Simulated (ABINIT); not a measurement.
## YN in ABINIT: the effect of target pressure

The system is YN.

```
Y N
1.0
     0.00000    2.43850    2.43850
     2.43850    0.00000    2.43850
     2.43850    2.43850    0.00000
Y N
1 1
Direct
  0.00000 0.00000 0.00000
  0.50000 0.50000 0.50000
```

Alike in all runs:

```yaml
Program: ABINIT 10.8.3 (patched build)
Task: relaxation of cell and atoms
Functional: PBE
Potentials_or_basis: JTH PAW PBE v2.0
Cutoff: 707 eV
k_mesh: 9 × 9 × 9
Occupations: fermi-dirac, width 0.05 eV
Spin: no spin polarisation
```

Each run relaxes the cell or the atoms first.

| target pressure | relaxed volume (Å³/atom) | gap on the mesh (eV) |
| --- | --- | --- |
| 0 GPa | 14.76 | 0.27 |
| 5 GPa | 14.33 | 0.22 |
| 10 GPa | 13.96 | 0.17 |
| 20 GPa | ? | ? |
| 30 GPa | 12.83 | none |

**Question.** What does the run with target pressure 20 GPa give?

**Answer.** Relaxed volume 13.34 Å³/atom; gap on the mesh 0.08 eV.

Worked out: In Murnaghan's law V^(-B') rises as a straight line in P. The other rows fit best with B' = 3.9, V0 = 14.76 Å³/atom and B0 = 161 GPa, which gives 13.34 Å³/atom at 20 GPa, against the run's 13.34.

Caveats: an odd mesh through Γ misses points on the zone boundary, where band edges often lie (some runs).

A gap of «none» marks a metal or a gap under the smearing width.

Run times: 5 timed runs behind this (PBE cell relaxation; inputs of 2 atoms) took 56 to 91 s of wall time each (median 74 s), on one thread of Arm Neoverse V2. Launch command: `abinit run.abi > log 2>&1`. The hosts were shared with other jobs, which can slow a run.
